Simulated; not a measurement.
## Equation of state of LuAs

Space group Fm-3m (No. 225). a = 5.676 Å, b = 5.676 Å, c = 5.676 Å, α = 90.00°, β = 90.00°, γ = 90.00°
| atom | site | symmetry | x | y | z |
| --- | --- | --- | --- | --- | --- |
| Lu | 4b | m-3m | 0.5000 | 0.0000 | 0.0000 |
| As | 4a | m-3m | 0.0000 | 0.0000 | 0.0000 |

The runs use the primitive cell with vectors (0.000, 2.838, 2.838), (2.838, 0.000, 2.838), (2.838, 2.838, 0.000) Å, to which the k mesh refers.

It takes space group Fm-3m (No. 225, cubic). Conventional cell: a = 5.676 Å, b = 5.676 Å, c = 5.676 Å, α = 90.00°, β = 90.00°, γ = 90.00°. Lu (site symmetry m-3m) is surrounded by 6 As at 2.84 Å. As (site symmetry m-3m) has 6 Lu at 2.84 Å as nearest neighbours.

The cell is the one relaxed in the Materials Project (mp-2017), not relaxed further here; entries there can be hypothetical.

No spin–orbit coupling, which matters for the heavy atoms here.

Methods: DFT, r2SCAN, all-electron LAPW, scalar-relativistic; DFT, r2SCAN, PAW with the program's default frozen-core files, scalar-relativistic.

For LAPW: a Γ-centred 10×10×10 k mesh, Fermi–Dirac smearing of 0.08 eV, basis error target 0.5 meV/atom, no spin polarisation. PAW takes a cutoff of 500 eV at this cell (files made with PBE, cores remade for this functional). The runs share mesh, smearing and spin set-up. Plane-wave (PAW) pressures include the program's estimate of the Pulay term.

The cell above is scaled evenly, with fractional coordinates and shape held.

```csv
V/V(cell),V (Å³/atom),"P, LAPW (GPa)","P, PAW (GPa)","free energy over the lowest listed, PAW (meV/atom)"
0.9600,21.948,3.76,3.79,10.5
0.9800,22.405,1.77,1.80,2.5
1.0000,22.863,-0.03,0.00,0.0
1.0200,23.320,-1.66,-1.64,2.4
1.0400,23.777,?,?,?
```

Fill in the row V/V(cell) = 1.0400.

P, LAPW (GPa) = -3.15, P, PAW (GPa) = -3.12, free energy over the lowest listed, PAW (meV/atom) = 9.2.

What do Birch–Murnaghan fits to the pressures give?

LAPW: V0 = 22.86 Å³/atom, B0 = 86 GPa, B0′ = 3.8; PAW: V0 = 22.86 Å³/atom, B0 = 86 GPa, B0′ = 3.8.

PAW's V0 lies 0.03 % from the all-electron value and its B0 0.0 %. Symmetry fixes shape and coordinates here, so this is the relaxed modulus.

Run times: 10 timed runs behind this (inputs of 2 atoms) took 8.8 to 41 s of wall time each (median 21 s), on one thread of Arm Neoverse V2. Launch command: `dft run input.yaml --threads 1 --pin off --max-ram 2048MiB --backend cpu --events-out ev --progress --plain --runs-dir out`. The hosts were shared, and the program was a development build.
